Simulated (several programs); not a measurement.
# Many methods on one cell: LaAs (Fm-3m)

LaAs (started from an entry of an open crystallographic database), relaxed with r2SCAN in the unnamed code, was computed with several methods. The symmetry is Fm-3m (No. 225, cubic); conventional cell a = 6.204 Å, 29.85 Å³ an atom. La is surrounded by 6 As at 3.10 Å; As is surrounded by 6 La at 3.10 Å. No spin polarisation and no zero-point or thermal motion.

```
CELL_PARAMETERS angstrom
0.00000 3.10203 3.10203
3.10203 0.00000 3.10203
3.10203 3.10203 0.00000
ATOMIC_POSITIONS crystal
La 0.50000 0.50000 0.50000
As 0.00000 0.00000 0.00000
```

Gaps and times are for a single point on this cell; volume and bulk modulus come from each method's own relaxation or energy curve at fixed shape. Times are rough, from shared hosts (Intel Xeon Platinum 8488C), and each method has its own mesh and cell size. PM6 (MOPAC), PM7 (MOPAC), GFN1-xTB (tblite), GFN2-xTB (tblite) treat a cluster of cells at its zone centre, which samples few k points: where these miss a band edge, the gap comes out too large for that reason alone. Gaps from k meshes are read at a limited set of points (mesh, symmetry points, PBE's band edges), so each method's own least gap may be somewhat smaller. xTB and the PM methods were fitted mostly to molecules, and can miss a solid's gap by electronvolts. Times of the plane-wave ladder aren't listed, since it ran on unlike processors and cards. d marks a direct gap, i an indirect one (no mark: not told apart), a dash a value that wasn't computed or didn't pass its checks.

| method | kind | gap (eV) | own volume (Å³/atom) | bulk modulus (GPa) | atoms computed | processor time |
| --- | --- | --- | --- | --- | --- | --- |
| PBEsol | semilocal | – | 28.57 | – | 2 | – |
| light PBE (260 eV and a coarse mesh) | light plane-wave | overlap 0.20 | – | – | 2 | 0.69 s |
| PBE | semilocal | overlap 0.17 | 29.75 | 66 | 2 | – |
| LDA | semilocal | overlap 0.21 | 27.93 | – | 2 | – |
| r2SCAN | semilocal | 0.08 i | 29.85 | 69 | 2 | – |
| PBE+SOC | semilocal | overlap 0.26 | – | – | 2 | – |
| GFN1-xTB (tblite) | tight binding | 0 | – | – | cluster | – |
| PM7 (MOPAC) | semi-empirical | 5.32 | – | – | cluster | – |
| GFN2-xTB (tblite) | tight binding | 0.04 | – | – | cluster | – |
| PBE0 | hybrid | 0.59 i | – | – | 2 | – |
| PM6 (MOPAC) | semi-empirical | 2.40 | – | – | cluster | – |
| HSE06 | hybrid | 0.03 i | – | – | 2 | – |

Volumes against r2SCAN's: PBEsol -4.3 %, PBE -0.3 %, LDA -6.4 %.

Runs without a result: PBE/single zeta (GPAW) (single point).

With PBE the bands overlap or touch, or nearly. Semilocal functionals can close a real gap, so this doesn't show a metal; small gaps of other methods may in turn close between the points read or with spin-orbit coupling, and the solid may be a semimetal.

Only the rows marked +SOC include spin-orbit coupling.
